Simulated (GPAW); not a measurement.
A run of GPAW 26.7.0 is set up as follows.

The input run.py:

```python
from ase.filters import FrechetCellFilter
from ase.io import read, write
from ase.optimize import BFGS
from gpaw import GPAW, PW

atoms = read('POSCAR')

calc = GPAW(mode=PW(600),
            xc='RPBE',
            kpts={'size': (9, 9, 5), 'gamma': True},
            occupations={'name': 'fermi-dirac', 'width': 0.05},
            nbands=25,
            convergence={'density': 1e-05, 'forces': 0.0001},
            maxiter=150,
            txt='gpaw.txt')
atoms.calc = calc
opt = BFGS(FrechetCellFilter(atoms), trajectory='relax.traj', logfile='-')
done = opt.run(fmax=0.02, steps=40)
calc.write('gs.gpw')
write('result.traj', atoms)
print('Converged:', done)
print('Cell:', atoms.cell.cellpar().round(4))
print('Volume:', round(atoms.get_volume(), 4))
print(atoms.get_scaled_positions().round(5))
```

File POSCAR:

```
TaS2
1.0
    3.3500000000      0.0000000000      0.0000000000
   -1.6750000000      2.9011851027      0.0000000000
    0.0000000000      0.0000000000      5.8600000000
Ta S
1 2
Direct
    0.0000000000      0.0000000000      0.0000000000
    0.6666666667      0.3333333333      0.7500000000
    0.3333333333      0.6666666667      0.2500000000
```

Potentials or basis: the program's PAW data sets (release 1.2.1) made for this functional, pw.

Run with:

```sh
$ OMP_NUM_THREADS=1 python run.py
```

Question: What does it give for the space group after relaxing (to 0.05 Å)?

Answer: P-3m1 (No. 164).

Question: Estimate the relaxed volume.

Answer: 25.52 Å³/atom.

Question: What does it give for the relaxed cell?

Answer: a = 3.410 Å, b = 3.410 Å, c = 7.601 Å, α = 90.00°, β = 90.00°, γ = 120.00°.

Question: What does it give for the band gap on the k mesh?

Answer: None (metal or under the smearing width).

The path:
```tsv
step	energy change (eV)	largest force (eV/Å)	pressure (GPa)	volume (Å³)
1	0.0000	1.4015	12.48	56.95
2	-0.1200	0.6641	7.29	58.17
3	-0.1806	0.1807	1.49	59.87
4	-0.1842	0.2509	0.91	60.19
5	-0.1977	0.3932	-0.64	61.51
6	-0.2158	0.4239	-1.77	63.41
7	-0.2397	0.2695	-2.12	66.26
8	-0.2533	0.0128	-1.40	68.28
9	-0.2599	0.1369	-0.67	68.88
10	-0.2708	0.2962	0.44	69.31
11	-0.2853	0.3554	1.39	69.72
12	-0.2997	0.2328	1.51	70.70
13	-0.3077	0.0711	0.84	72.51
14	-0.3120	0.0060	0.19	74.86
15	-0.3133	0.0012	0.01	76.56
```

Caveat: the real-space grid changes only in steps as the cell moves; the volume moved by over 15 % at a fixed basis, so the end points are rough; this functional lacks dispersion, which binds the layers, so the pressure and a relaxed spacing across them are unreliable, and here the layers came unbound; the volume moved by +34 % from the deposited cell, more than functionals usually miss. Zero-point motion and thermal expansion aren't in these numbers.

Timing: the RPBE cell relaxation behind this (3 atoms in its input) took 11 min on one thread of Arm Neoverse V1. The host was shared with other jobs.
